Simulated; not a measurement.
**ScAl: dependence on the functional**

Method: plane-wave DFT with PAW. The atoms stay where they are, in a cell that isn't relaxed at these levels; pressure is positive in compression.

```xyz
2
Lattice="3.3703 0.0000 0.0000 0.0000 3.3703 0.0000 0.0000 0.0000 3.3703" Properties=species:S:1:pos:R:3 pbc="T T T"
Sc    1.6852    1.6852    1.6852
Al    0.0000    0.0000    0.0000
```

* occupation rule: Gaussian smearing, 0.1 eV
* spin treatment: unpolarised

```tsv
functional	mesh	cutoff (eV)	gap on mesh (eV)	P (GPa)
PBE	12×12×12	420	metal	0.6
PBEsol	12×12×12	420	metal	-1.8
r2SCAN	12×12×12	500	metal	-0.1
```

Problem. What do the runs give for LDA, HSE06?

Solution. They give:

```
functional mesh cutoff (eV) gap on mesh (eV) P (GPa)
       LDA  12×12×12          420             metal     -4.4
     HSE06     6×6×6          420             metal     -0.1
```

Timing: 5 timed runs behind this (inputs of 2 atoms) took 1.5 to 30 s of wall time each (median 2 s), on one thread of Arm Neoverse V2. The hosts were shared, so the times are rough. The program was a development build.
